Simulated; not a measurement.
# Formation energy of LaGe

Method: r²SCAN, scalar-relativistic; no spin polarisation; PAW, 500 eV, 8×8×4 k-mesh, Gaussian smearing of 0.05 eV; PAW files: the program's generated set soft_2.

The chain of runs began from a cell as deposited in COD, expanded in volume.

Symmetry: Cmcm, No. 63, orthorhombic system. Conventional cell: a = 4.581 Å, b = 13.958 Å, c = 6.747 Å, α = 90.00°, β = 90.00°, γ = 90.00°. Around La (site symmetry m2m) lie 8 Ge at 3.18 to 3.33 Å and 2 La at 3.61 Å. La (site symmetry m2m) has 6 Ge at 3.17 to 3.19 Å as nearest neighbours. Ge (site symmetry m) is surrounded by 2 Ge at 2.61 to 2.89 Å. (Shells end 15 % past the nearest neighbour.)

The elements were computed in their standard states with the same datasets, cutoff and functional. Total energies depend on the potentials used, so only differences within one code and one set of settings carry meaning.

Energy of the relaxed cell (8 atoms, smearing extrapolated to zero): -42277.866 eV. Elements, in eV/atom: La -6264.678, Ge -4302.907.

Q: What is the formation energy?

A: [-42277.866 − (4 × -6264.678 + 4 × -4302.907)] / 8 = -0.94 eV/atom, or -91 kJ per mole of atoms.

The value is for 0 K, without zero-point energy. A negative value shows stability against the elements alone, not against other compounds or structures.

Scalar-relativistic only: spin–orbit splittings of the heavy atoms' levels are missing.

Run time: the r2SCAN single point behind this (8 atoms in its input) took 2.6 min (wall time) on 4 threads of Arm Neoverse V1, with a peak memory of 2.9 GiB. Command: `dft run input.yaml --threads 4 --pin off --max-ram 8192MiB --backend cpu --events-out ev --progress --plain --runs-dir out`. The host was shared, so the time is rough. The program was a development build.
